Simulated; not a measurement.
## Al under changes of volume

One of the cells (16.116 Å³/atom); the others are scaled copies at fixed shape and fractional positions:

```
Al
1.0
    -1.59122    1.59122    1.59122
     1.59122   -1.59122    1.59122
     1.59122    1.59122   -1.59122
Al
1
Cartesian
  0.0000 0.0000 0.0000
```

This isn't the form of Al at room conditions, which is fcc.

```yaml
Program: an electronic-structure code
Functional: r2SCAN
Potentials_or_basis: all-electron LAPW, scalar-relativistic
Cutoff: 147 eV (chosen from the basis error)
Basis_error_allowed: 0.001 eV/atom
k_mesh: 12 × 12 × 12
Occupations: fermi-dirac, width 0.05 eV
Spin: no spin polarisation
```

```tsv
volume (Å³/atom)	energy over the lowest point (meV/atom)	pressure (GPa)
15.149	?	?
15.471	9.41	4.3
15.793	2.79	2.3
16.116	0.00	0.6
16.438	0.57	-1.0
16.760	4.10	-2.4
17.083	10.28	-3.7
```

Q: What does the run at 15.149 Å³/atom give?

A: Energy over the lowest point 20.22 meV/atom; pressure 6.5 GPa.

Worked out: A Birch-Murnaghan fit of order 3 (a polynomial in V^(-2/3)) to the other rows has its minimum at 16.22 Å³/atom with B0 = V·E''(V) = 81 GPa and B' = 5.3. It gives 20.34 meV/atom at 15.149 Å³/atom, against the run's 20.22, and -dE/dV = 6.6 GPa, against 6.5.

Energies are extrapolated to zero smearing.

Run times: 7 timed runs behind this (r2SCAN single point) took 2.1 to 2.4 s of wall time each (median 2.4 s), on one thread of Arm Neoverse V2. Launch command: `dft run input.yaml --threads 1 --pin off --max-ram 3072MiB --backend cpu --events-out ev --progress --plain --runs-dir out`. The hosts were shared, and the program was a development build.
